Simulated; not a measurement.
The system is TaRu.

```
Ta Ru
1.0
     3.05300    0.00000    0.00000
     0.00000    3.05300    0.00000
     0.00000    0.00000    3.38900
Ta Ru
1 1
Direct
  0.50000 0.50000 0.50000
  0.00000 0.00000 0.00000
```

Program: an electronic-structure code. Alike in all runs: potentials or basis built-in PAW; no spin polarisation; cell as given; k mesh 5 × 5 × 4; cutoff (eV) 420; smearing fermi-dirac 0.05 eV; the mesh is coarse, so values aren't converged.

Order these runs on this cell by their pressure, lowest first.
A. level B3LYP
B. level HSEsol; points for each segment of the path 4
C. level HSE06; points for each segment of the path 4

B (-8.2 GPa), C (-2.9 GPa), A (6.3 GPa).

Caveats: all runs use coarse meshes; the PAW data sets come from PBE, with cores solved anew for the run's functional, which leaves a small shift of forces and pressure; the thresholds are loose for stress.

Timing: 3 timed runs behind this (inputs of 2 atoms) needed 12 to 33 s of wall time each, on 2 threads of AMD EPYC 7R13 (Zen 3) or Arm Neoverse V2, plus one NVIDIA H100 GPU for 2 of the runs. The hosts were shared with other jobs. The program was a development build.
